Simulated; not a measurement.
## AlAs: levels along high-symmetry lines

```
Al As
1.0
     0.00000    2.83040    2.83040
     2.83040    0.00000    2.83040
     2.83040    2.83040    0.00000
Al As
1 1
Cartesian
  0.0000 0.0000 0.0000
  4.2456 4.2456 4.2456
```

Atoms are numbered in the order listed.

The cell is COD entry 1540257, as deposited and not checked against the literature; nothing was relaxed.

Computed with DFT, r2SCAN, all-electron LAPW, scalar-relativistic.

Sampling and basis: a Γ-centred 10×10×10 k mesh, Fermi–Dirac smearing of 0.05 eV, basis error target 0.5 meV/atom, no spin polarisation.

Points in fractions of the reciprocal vectors of this cell: Γ (0, 0, 0), X (-0.5, -0.5, 0), U (-0.375, -0.375, 0.25), K (-0.375, 0, 0.375), L (0, 0, 0.5), W (-0.5, -0.25, 0.25). The path joins them by straight lines in the order Γ–X–U–K–Γ–L–W–X; legs that retrace an earlier one aren't tabulated. Energies are in eV from the top of the valence band.

Task: Is there a gap, and where are the band edges?

Result: 1.80 eV, indirect from Γ to X (-0.5, -0.5, 0).

Task: List the levels between -20 and 4.5 eV at the symmetry points.

Result: 
Γ: -12.33, 0.00 (×3), 2.71
X: -10.26, -5.54, -2.25 (×2), 1.80, 2.69
U: -10.29, -5.27, -3.50, -1.86, 2.63
K: -10.29, -5.27, -3.50, -1.86, 2.63
L: -10.84, -5.70, -0.85 (×2), 2.66
W: -10.23, -5.17, -3.27, -2.88

Kohn–Sham gaps of semilocal functionals usually fall short of measured ones.

The run behind this (2 atoms in its input) took 28 s (wall time) on one thread (processor not recorded). The program was a development build.
